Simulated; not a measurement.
**YbS under changes of volume**

One of the cells (22.870 Å³/atom); the others are scaled copies at fixed shape and fractional positions:

```
CELL_PARAMETERS angstrom
0.00000 2.83850 2.83850
2.83850 0.00000 2.83850
2.83850 2.83850 0.00000
ATOMIC_POSITIONS crystal
Yb 0.50000 0.50000 0.50000
S 0.00000 0.00000 0.00000
```

```yaml
Program: an electronic-structure code
Functional: PBE
Potentials_or_basis: built-in PAW
Cutoff: "420 eV (not typed: the program's choice for these potentials)"
k_mesh: 8 × 8 × 8
Occupations: fermi-dirac, width 0.05 eV
Spin: collinear spin, ferromagnetic start
Starting_moments: "[1.0, 0.0] μB"
```

```tsv
volume (Å³/atom)	energy over the lowest point (meV/atom)	pressure (GPa)
21.498	0.15	0.7
21.955	0.00	-0.6
22.413	?	?
22.870	9.79	-2.8
23.327	19.01	-3.7
23.785	30.72	-4.5
24.242	44.65	-5.2
```

Question: What does the run at 22.413 Å³/atom give?

Answer: Energy over the lowest point 3.34 meV/atom; pressure -1.7 GPa.

Worked out: A Birch-Murnaghan fit of order 3 (a polynomial in V^(-2/3)) to the other rows has its minimum at 21.74 Å³/atom with B0 = V·E''(V) = 61 GPa and B' = 4.4. It gives 3.35 meV/atom at 22.413 Å³/atom, against the run's 3.34, and -dE/dV = -1.7 GPa, against -1.7.

Energies are extrapolated to zero smearing.

Caveats: without U or exact exchange the f levels are misplaced, which can close gaps and shift moments and volumes; the starting moments weren't kept.

Timing: 7 timed runs behind this (PBE single point; inputs of 2 atoms) took 5.1 to 8.7 s of wall time each (median 7.4 s), on one thread of Intel Xeon at 2.3 GHz. Launch command: `dft run input.yaml --threads 1 --pin off --max-ram 3584MiB --backend cpu --events-out ev --progress --plain --runs-dir out`. The hosts were shared, and the program was a development build.
